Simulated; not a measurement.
Wanted: the native input for a run.

```
Task                : single point
Functional          : PBE
Potentials or basis : built-in PAW
Cutoff              : 420 eV (not typed: the program's choice for these potentials)
k mesh              : 9 × 9 × 6
Occupations         : fermi-dirac, width 0.05 eV
Spin                : collinear spin, ferromagnetic start
Starting moments    : [4.0, 0.0, 0.0, 0.0, 0.0] μB
```

Crystal: MnH2O2 (Pyrochroite).

```
CELL_PARAMETERS angstrom
3.25000 0.00000 0.00000
-1.62500 2.81458 0.00000
0.00000 0.00000 4.48000
ATOMIC_POSITIONS crystal
Mn 0.00000 0.00000 0.00000
O 0.66667 0.33333 0.77400
O 0.33333 0.66667 0.22600
H 0.66667 0.33333 0.55400
H 0.33333 0.66667 0.44600
```

These files were run (other wordings do the same):

input.yaml

```yaml
crystal:
  lattice:
    - [3.25, 0.0, 0.0]
    - [-1.625, 2.8145825623, 0.0]
    - [0.0, 0.0, 4.48]
  atoms:
    - { symbol: Mn, position: [0.0, 0.0, 0.0], spin: 4.0 }
    - { symbol: O, position: [0.6666666667, 0.3333333333, 0.774] }
    - { symbol: O, position: [0.3333333333, 0.6666666667, 0.226] }
    - { symbol: H, position: [0.6666666667, 0.3333333333, 0.554] }
    - { symbol: H, position: [0.3333333333, 0.6666666667, 0.446] }
hamiltonian:
  xc: pbe
  pseudopotentials: { kind: paw }
magnetization:
  spin_polarized: true
kpoints:
  mp_grid: { grid: [9, 9, 6] }
scf:
  occupations: { method: fermi_dirac, width: 0.05 }
output:
  forces: true
  stress: true
  eigenvalues: true
```

Potentials or basis: built-in PAW.

Run with:

```sh
$ dft run input.yaml --threads 2 --pin off --max-ram 5632MiB --backend cpu --events-out ev --progress --plain --runs-dir out
```

It gave:

```
Pressure               : 10.9 GPa
Largest force          : 1.323 eV/Å
Band gap on the k mesh : 0.28 eV, indirect (least direct gap 0.46 eV)
Net moment             : 5.00 μB per cell
Absolute moment        : 5.00 μB per cell
Site moments           : Mn +4.11; O +0.05; H +0.01 μB
```

Caveat: odd divisions of the mesh miss points on the zone boundary, where band edges often lie, so the gap on the mesh can be too wide; the pressure holds a Pulay correction of +0.8 GPa for the finite cutoff; a cell with one magnetic atom can't hold antiferromagnetic order, which such compounds often take; forces of over 1 eV/Å show positions far from the minimum, so gaps and moduli don't describe the material at rest.

Run time: 5.3 s on 2 threads of Arm Neoverse V1, on a shared host, peak memory 0.38 GiB.
